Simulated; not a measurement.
**BaAu2, one cell by several methods**

```yaml
crystal:
  lattice:
    - [4.83582, 0.00000, 0.00000]
    - [-2.41791, 4.18794, 0.00000]
    - [0.00000, 0.00000, 4.14628]
  atoms:
    - { symbol: Ba, position: [0.00000, 0.00000, 0.00000] }
    - { symbol: Au, position: [0.33333, 0.66667, 0.50000] }
    - { symbol: Au, position: [0.66667, 0.33333, 0.50000] }
```

Atoms are numbered in the order listed.

The cell is COD entry 1510358, as deposited and not checked against the literature; nothing was relaxed. The listed cell was then made from it by scaling, straining or moving an atom.

No spin–orbit coupling, which matters for the heavy atoms here.

Levels of theory: DFT, PBEsol, PAW with the program's default frozen-core files, scalar-relativistic; DFT, PBEsol, all-electron LAPW, scalar-relativistic.

For PAW: a Γ-centred 9×9×9 k mesh, Fermi–Dirac smearing of 0.03 eV, cutoff 420 eV, no spin polarisation; the PAW files were made with PBE, and the program remakes their frozen cores for this functional. LAPW targets a basis error of 1 meV/atom. The runs share mesh, smearing and spin set-up. Plane-wave (PAW) pressures include the program's estimate of the Pulay term.

Stress and pressure are positive in compression.

The change that made this cell: volume scaled by 1.02.

PAW results:

```json
{"quantity": "pressure (GPa)", "PAW": "-1.75"}
{"quantity": "stress xx (GPa)", "PAW": "-2.17"}
{"quantity": "stress zz (GPa)", "PAW": "-0.92"}
```

(1) What does full-potential LAPW give for the same quantities?

Answers

(1) 
```tsv
quantity	LAPW
pressure (GPa)	-1.76
stress xx (GPa)	-2.17
stress zz (GPa)	-0.92
```

Run times: of two timed runs behind this (inputs of 3 atoms), the shorter needed 8 s of wall time and the longer 64 s, on one thread of Intel Xeon Platinum 8488C (Sapphire Rapids). Launch command: `dft run input.yaml --threads 1 --pin off --max-ram 4096MiB --backend cpu --events-out ev --progress --plain --runs-dir out`. The hosts were shared, so the times are rough. The program was a development build.
